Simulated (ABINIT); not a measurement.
A run of ABINIT 10.8.3 (patched build) is set up as follows.

Contents of run.abi:

```
pp_dirpath "./"
pseudos "Se.GGA_PBE-JTH.xml, Ti.GGA_PBE-JTH.xml"

acell 6.6820715767 6.6820715767 11.3459156523
rprim
     1.0000000000     0.0000000000     0.0000000000
    -0.5000000000     0.8660254038     0.0000000000
     0.0000000000     0.0000000000     1.0000000000
ntypat 2
znucl 34 22
natom 3
typat 1 1 2
xred
     0.6666666667     0.3333333333     0.7448000000
     0.3333333333     0.6666666667     0.2552000000
     0.0000000000     0.0000000000     0.0000000000

ecut 15.0
pawecutdg 30.0

kptopt 1
ngkpt 7 7 4
nshiftk 1
shiftk 0.0 0.0 0.0

ixc 11

nband 16
occopt 3
tsmear 0.05 eV

nstep 100
tolvrs 1.0e-9

iomode 3
prtwf 0
prtden 0
prteig 0
prtebands 0
enunit 1
```

Potentials or basis: JTH PAW PBE v2.0.

Run with:

```bash
$ abinit run.abi > log 2>&1
```

(1) Estimate the band gap on the k mesh.

(2) Predict the pressure.

## Answers

(1) none (metal or under the smearing width).

(2) 1.5 GPa.

Caveat: this functional lacks dispersion, which binds the layers, so the pressure and a relaxed spacing across them are unreliable.

The PBE single point behind this (3 atoms in its input) took 24 s of wall time on one thread of Arm Neoverse V1. The host was shared with other jobs.
